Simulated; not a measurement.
**Ge: the effect of functional**

Crystal: Ge.

```
CELL_PARAMETERS angstrom
3.97076 0.00000 0.00000
-1.98538 3.43878 0.00000
0.00000 0.00000 6.55509
ATOMIC_POSITIONS crystal
Ge 0.33333 0.66667 0.93710
Ge 0.66667 0.33333 0.43710
Ge 0.33333 0.66667 0.56290
Ge 0.66667 0.33333 0.06290
```

This isn't the form of Ge at room conditions, which is diamond.

The cell isn't the ideal one: volume scaled by 0.98.

Alike in all runs:

| Quantity | Value |
| --- | --- |
| Program | unnamed code |
| Task | single point |
| Potentials or basis | all-electron LAPW, scalar-relativistic |
| Cutoff | 296 eV (chosen from the basis error) |
| Basis error allowed | 0.002 eV/atom |
| k mesh | 8 × 8 × 4 |
| Occupations | fermi-dirac, width 0.05 eV |
| Spin | no spin polarisation |

```tsv
functional	gap on the mesh (eV)	pressure (GPa)
LDA	0.09	-0.6
PBEsol	?	?
r2SCAN	0.14	1.5
```

Task: What does the run with functional PBEsol give?

Result: gap on the mesh none; pressure 1.4 GPa.

A k mesh can miss the band edges.

A gap of «none» marks a metal or a gap under the smearing width.

Timing: 3 timed runs behind this (inputs of 4 atoms) took 18 to 21 s of wall time each, on 2 threads of Arm Neoverse V1 or Arm Neoverse V2. The hosts were shared with other jobs. The program was a development build.
